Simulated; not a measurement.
# How far is PAW off for Sn$_{2}$Pt?

```
CELL_PARAMETERS angstrom
0.00000 3.21250 3.21250
3.21250 0.00000 3.21250
3.21250 3.21250 0.00000
ATOMIC_POSITIONS crystal
Sn 0.25000 0.25000 0.25000
Sn 0.75000 0.75000 0.75000
Pt 0.00000 0.00000 0.00000
```

Atom numbers follow the list: Sn1, Sn2, Pt3.

The conventional cell has a = 6.425 Å, b = 6.425 Å, c = 6.425 Å, α = 90.00°, β = 90.00°, γ = 90.00°. Around Sn (atom 1) lie 4 Pt at 2.78 Å. Around Pt (atom 3) lie 8 Sn at 2.78 Å.

The geometry is COD entry 9009035, unchecked; take it as a test cell. It is an old determination, and later ones may differ.

Spin–orbit coupling is left out, though it moves levels of the heavy atoms by tenths of an eV or more.

Levels of theory: DFT, PBE, PAW with the program's default frozen-core files, scalar-relativistic; DFT, PBE, all-electron PAW with datasets made for the crystal, scalar-relativistic; DFT, PBE, all-electron LAPW, scalar-relativistic.

For PAW: a Γ-centred 10×10×10 k mesh, Fermi–Dirac smearing of 0.05 eV, cutoff 420 eV, no spin polarisation. The crystal-made all-electron datasets (AE datasets) take a cutoff of 260 eV at this cell. LAPW targets a basis error of 0.5 meV/atom. The runs share mesh, smearing and spin set-up. Plane-wave (PAW) pressures include the program's estimate of the Pulay term.

Stress and pressure are positive in compression.

Levels count from the Fermi level.

```
                      quantity     PAW  AE datasets    LAPW
                pressure (GPa)    6.51         6.49    6.49
highest filled level at W (eV)  -2.266       -2.266  -2.266
  lowest empty level at W (eV)   2.170        2.170   2.170
highest filled level at X (eV)  -0.568       -0.567  -0.567
  lowest empty level at X (eV)   2.102        2.101   2.101
```

Run times: 3 timed runs behind this (inputs of 3 atoms) took 29 to 88 s of wall time each, on one thread (processor not recorded). Launch command: `dft run input.yaml --threads 1 --pin off --max-ram 3072MiB --backend cpu --events-out ev --progress --plain --runs-dir out`. The program was a development build.
